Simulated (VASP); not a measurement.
**GaAs: single point with PBE**

GaAs:

```xyz
2
Lattice="-2.4781 2.6317 1.4848 2.4781 -2.6317 1.4848 2.4781 2.6317 -1.4848" Properties=species:S:1:pos:R:3 pbc="T T T"
As    0.0000    0.0000    2.8284
Ga    0.0000    2.6317    0.3031
```

Measurements of this composition are mostly on another form, of space group No. 216.

```json
{"Program": "VASP 6.6.1", "Task": "single point", "Functional": "PBE", "Potentials or basis": "VASP PAW PBE potentials, release 64 (As_GW, Ga_d_GW)", "Cutoff": "450 eV", "k mesh": "5 × 5 × 5", "Occupations": "gaussian, width 0.02 eV", "Spin": "no spin polarisation"}
```

| Property | Result |
| --- | --- |
| Largest force | 0.014 eV/Å |
| Band gap on the k mesh | none (metal or under the smearing width) |

Forces in eV/Å, atoms in the order of the input:
```
As   0.000  0.000 -0.014
Ga   0.000  0.000  0.014
```

Levels at points of the mesh, in eV from the Fermi level:
| k point | band 7 | band 8 | band 9 | band 10 | band 11 | band 12 |
| --- | --- | --- | --- | --- | --- | --- |
| (0.00, 0.00, 0.00) | -2.98 | -2.23 | -1.88 | 4.03 | 4.34 | 7.68 |

It took 12 s on 1 thread of AMD EPYC 9R14 (Zen 4) (shared host), peak memory 0.12 GiB.

Caveat: the k mesh is coarse (spacing up to 0.49 Å⁻¹), so the values aren't converged.
